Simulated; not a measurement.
The system is GdNi.

```xyz
4
Lattice="1.8890 -5.1825 0.0000 1.8890 5.1825 0.0000 0.0000 0.0000 4.2210" Properties=species:S:1:pos:R:3 pbc="T T T"
Gd    1.8890    3.7314    3.1658
Gd    1.8890   -3.7314    1.0553
Ni    1.8890    0.7463    3.1658
Ni    1.8890   -0.7463    1.0553
```

Base run:

* Program: an electronic-structure code
* Functional: PBE
* Potentials or basis: built-in PAW
* Cutoff: 420 eV (not typed: the program's choice for these potentials)
* k mesh: 8 × 8 × 6
* Occupations: fermi-dirac, width 0.05 eV
* Spin: no spin polarisation

Its results: band gap on the k mesh none (metal or under the smearing width); pressure -2.2 GPa; largest force 0.110 eV/Å.

Question: The run is repeated on the same cell with these changes: spin from no spin polarisation to collinear spin, ferrimagnetic start. What comes out?

Answer: Band gap on the k mesh none (metal or under the smearing width); pressure -0.2 GPa; net moment 0.00 μB per cell; site moments Gd +6.96, -6.96; Ni -0.01, +0.01 μB; largest force 0.138 eV/Å.

Caveats: without U or exact exchange the f levels are misplaced, which can close gaps and shift moments and volumes; spin-orbit coupling is left out, which moves the levels of the heavy elements (some runs).

Of two timed runs behind this (PBE single point; inputs of 4 atoms), the shorter took 38 s of wall time and the longer 77 s, on 2 threads of Arm Neoverse V2. Launch command: `dft run input.yaml --threads 2 --pin off --max-ram 5632MiB --backend cpu --events-out ev --progress --plain --runs-dir out`. The hosts were shared, and the program was a development build.
